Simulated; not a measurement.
Runs of the program on GaP. The structure is cubic, space group F-43m (No. 216). The conventional cell has a = 5.451 Å, b = 5.451 Å, c = 5.451 Å, α = 90.00°, β = 90.00°, γ = 90.00°. Ga (site symmetry -43m) has 4 P at 2.36 Å as nearest neighbours. Around P (site symmetry -43m) lie 4 Ga at 2.36 Å.

```csv
task,level,potentials or basis,spin,cell,k mesh,cutoff (eV),smearing,points for each segment of the path,driver,other keys,gap on the mesh (eV),pressure (GPa),largest force (eV/Å)
topological invariants,BLYP,built-in PAW,"SOC, no magnetisation",as given,8 × 8 × 8,420,fixed,14,-,-,1.64,6.2,-
single point,revPBE+D3(BJ)+ATM,PseudoDojo stringent,"SOC, no magnetisation",as given,8 × 8 × 8,1551,fermi-dirac 0.01 eV,-,calculator,-,(a),-1.3,-
band structure,BLYP,PseudoDojo PBEsol stringent,off,"atoms moved at random, drawn with an rms of 0.1 Å",7 × 7 × 7,1551,fixed,14,chain,-,1.31,6.3,0.91
projected density of states,PBEsol,PseudoDojo PBEsol stringent,off,cell strained at random at fixed volume,7 × 6 × 7,1551,fermi-dirac 0.1 eV,-,chain,scf.mixing.preconditioner = ldos; basis.xc_grid = 3,1.43,-0.5,0.23
topological invariants,BLYP,built-in PAW,"SOC, no magnetisation",as given,8 × 8 × 8,420,fixed,14,chain,-,1.64,6.2,-
```

Task: Fill in the values left out.

Result: (a) 1.70.

Caveats: the potentials were made for another functional, which shifts forces and pressure (some runs); the PAW data sets come from PBE, with cores solved anew for the run's functional, which leaves a small shift of forces and pressure (some runs); odd divisions of the mesh miss points on the zone boundary, where band edges often lie, so the gap on the mesh can be too wide (some runs).

A k mesh can miss the band edges, and rows without SOC leave out spin-orbit coupling on Ga.

The runs don't all hold the same shells in valence.

Timing: 5 timed runs behind this (inputs of 2 atoms) needed 17 s to 1.8 min of wall time each (median 21 s), on 2 threads of Arm Neoverse V2. Among them: BLYP band structure, 43 s. The hosts were shared, and the program was a development build.
